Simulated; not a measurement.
Rb2TiSi3O9, one structure, two calculations

Cell: a refined structure from the COD whose atoms were relaxed with PBE, the cell held.

```cif
data_Rb2TiSi3O9
_symmetry_space_group_name_H-M 'P6_3/m'
_symmetry_Int_Tables_number 176
_cell_length_a 6.8960
_cell_length_b 6.8960
_cell_length_c 9.9430
_cell_angle_alpha 90.000
_cell_angle_beta 90.000
_cell_angle_gamma 120.000
loop_
_atom_site_label
_atom_site_type_symbol
_atom_site_symmetry_multiplicity
_atom_site_Wyckoff_symbol
_atom_site_fract_x
_atom_site_fract_y
_atom_site_fract_z
Rb Rb 4 f 0.3333 0.6667 0.0583
Ti Ti 2 b 0.0000 0.0000 0.0000
Si Si 6 h 0.3779 0.2444 0.2500
O13 O 6 h 0.4915 0.0820 0.2500
O19 O 12 i 0.2455 0.2180 0.1120
```

One atom of each set is listed.

First run. The numbers come from a DFT calculation (PBE, plane waves and PAW, scalar-relativistic, 420 eV cutoff, Γ-centred 4×4×3 k-points, Fermi–Dirac smearing 0.02 eV).

| site | V_zz (10²¹ V/m²) | η |
| --- | --- | --- |
| Rb | 6.90 | 0.00 |
| Ti | -0.78 | 0.00 |
| Si | 3.43 | 0.89 |
| O13 | 7.93 | 0.40 |
| O19 | 5.62 | 0.11 |

Second run. The same atoms and settings, except that the functional is r2SCAN and the cutoff is 500 eV.

(1) Given the first result, estimate the second.

Results:

(1) 

| site | V_zz | η | change of V_zz |
| --- | --- | --- | --- |
| Rb | 7.22 | 0.00 | +0.32 |
| Ti | -0.65 | 0.00 | +0.13 |
| Si | 3.44 | 0.90 | +0.01 |
| O13 | 7.86 | 0.41 | -0.07 |
| O19 | 5.63 | 0.12 | +0.01 |

The largest change of V_zz is on Rb, from 6.90 to 7.22. In per cent, |V_zz| changes by +5 on Rb, -16 on Ti, 0 on Si, -1 to 0 on O (all sites that start above 0.5).

Without spin–orbit coupling (the program notes it for Rb) the gradients can shift by some per cent, and by up to a factor of two, as the program warns.
For the second run: The largest force is 0.4 eV/Å, so the atoms aren't at the calculated equilibrium and relaxing them would move these values.

Run times: of two timed runs behind this (inputs of 30 atoms), the shorter took 96 s of wall time and the longer 2.8 min, on one thread of Arm Neoverse V1. Launch command: `dft run input.yaml --threads 1 --pin off --max-ram 3072MiB --backend cpu --events-out ev --progress --plain --runs-dir out`. The hosts were shared, so the times are rough. The program was a development build.
